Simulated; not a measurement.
**Ta2N: the effect of functional**

The system is Ta2N.

```xyz
3
Lattice="3.1335 0.0000 0.0000 -1.5667 2.7137 0.0000 0.0000 0.0000 4.9021" Properties=species:S:1:pos:R:3 pbc="T T T"
Ta    0.0000    1.8091    1.2486
Ta    1.5667    0.9046    3.6535
N     0.0000    0.0000    0.0000
```

The cell comes from a database or a generator and needn't be the stable form of this composition.

The cell isn't the ideal one: volume scaled by 1.02.

Alike in all runs:

```yaml
Program: an electronic-structure code
Task: single point
Potentials_or_basis: all-electron LAPW, scalar-relativistic
Cutoff: 332 eV (chosen from the basis error)
Basis_error_allowed: 0.002 eV/atom
k_mesh: 10 × 10 × 6
Occupations: fermi-dirac, width 0.05 eV
Spin: no spin polarisation
```

```tsv
functional	pressure (GPa)
LDA	-19.2
PBEsol	-14.0
r2SCAN	?
```

Task: What does the run with functional r2SCAN give?

Result: Pressure -10.4 GPa.

Wall times with 3 atoms in the input: LDA single point, 31 s; PBEsol single point, 31 s; r2SCAN single point, 35 s. They ran on 2 threads of Arm Neoverse V1. This isn't a like-for-like benchmark. The hosts were shared, so the times are rough. The program was a development build.
